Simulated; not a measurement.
# TiAs under changes of volume

One of the cells (17.663 Å³/atom); the others are scaled copies at fixed shape and fractional positions:

```
As Ti
1.0
     3.68019    0.00000    0.00000
    -1.84009    3.18714    0.00000
     0.00000    0.00000    6.02367
As Ti
2 2
Direct
  0.33333 0.66667 0.25000
  0.66667 0.33333 0.75000
  0.00000 0.00000 0.00000
  0.00000 0.00000 0.50000
```

The cell is a database's computed one.

- Program: an electronic-structure code
- Functional: r2SCAN
- Potentials or basis: built-in PAW
- Cutoff: 500 eV (not typed: the program's choice for these potentials)
- k mesh: 8 × 8 × 5
- Occupations: fermi-dirac, width 0.05 eV
- Spin: no spin polarisation

| volume (Å³/atom) | energy over the lowest point (meV/atom) | pressure (GPa) |
| --- | --- | --- |
| 16.603 | ? | ? |
| 16.957 | 11.20 | 5.5 |
| 17.310 | 2.52 | 2.5 |
| 17.663 | 0.00 | -0.1 |
| 18.017 | 3.03 | -2.5 |
| 18.370 | 11.06 | -4.7 |
| 18.723 | 23.60 | -6.6 |

Question: What does the run at 16.603 Å³/atom give?

Answer: Energy over the lowest point 26.71 meV/atom; pressure 8.7 GPa.

Worked out: A Birch-Murnaghan fit of order 3 (a polynomial in V^(-2/3)) to the other rows has its minimum at 17.64 Å³/atom with B0 = V·E''(V) = 126 GPa and B' = 4.2 at fixed shape and positions, which overstates the stiffness. It gives 26.76 meV/atom at 16.603 Å³/atom, against the run's 26.71, and -dE/dV = 8.7 GPa, against 8.7.

Energies are extrapolated to zero smearing.

Caveats: the PAW data sets come from PBE, with cores solved anew for the run's functional, which leaves a small shift of forces and pressure.

Cost: 7 timed runs behind this (r2SCAN single point; inputs of 4 atoms) took 5.2 to 10 s of wall time each (median 5.6 s), on 2 threads of Intel Xeon Platinum 8259CL (Skylake/Cascade Lake). Launch command: `dft run input.yaml --threads 2 --pin off --max-ram 5632MiB --backend cpu --events-out ev --progress --plain --runs-dir out`. The hosts were shared, and the program was a development build.
